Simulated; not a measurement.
SnS:

```
Sn S
1.0
     0.00000    3.26514    3.26514
     3.26514    0.00000    3.26514
     3.26514    3.26514    0.00000
Sn S
1 1
Direct
  0.00000 0.00000 0.00000
  0.25000 0.25000 0.25000
```

Measurements of this composition are mostly on another form, of space group No. 62.

Base run:

- Program: an electronic-structure code
- Functional: PBE
- Potentials or basis: all-electron PAW datasets made for the crystal
- Cutoff: 240 eV (chosen from the basis error)
- k mesh: 6 × 6 × 6
- Occupations: fermi-dirac, width 0.05 eV
- Spin: no spin polarisation

Its results: band gap on the k mesh 0.32 eV, indirect (least direct gap 0.74 eV); pressure -0.1 GPa.

Task: The run is repeated on the same cell with these changes: functional from PBE to HSE06; cutoff from 240 eV (chosen from the basis error) to 270 eV (chosen from the basis error). What comes out?

Result: Band gap on the k mesh 0.72 eV, indirect (least direct gap 1.19 eV); pressure -0.6 GPa.

HSE06 gives the wider gap, since exact exchange removes part of the self-interaction.

Caveats: spin-orbit coupling is left out, which moves the levels of the heavy elements.

A k mesh can miss the band edges.

Wall times with 2 atoms in the input: PBE single point, 5.3 s; HSE06 single point, 3.4 min. They ran on one thread of AMD EPYC 7R43 (Zen 3). This isn't a like-for-like benchmark. The hosts were shared with other jobs. The program was a development build.
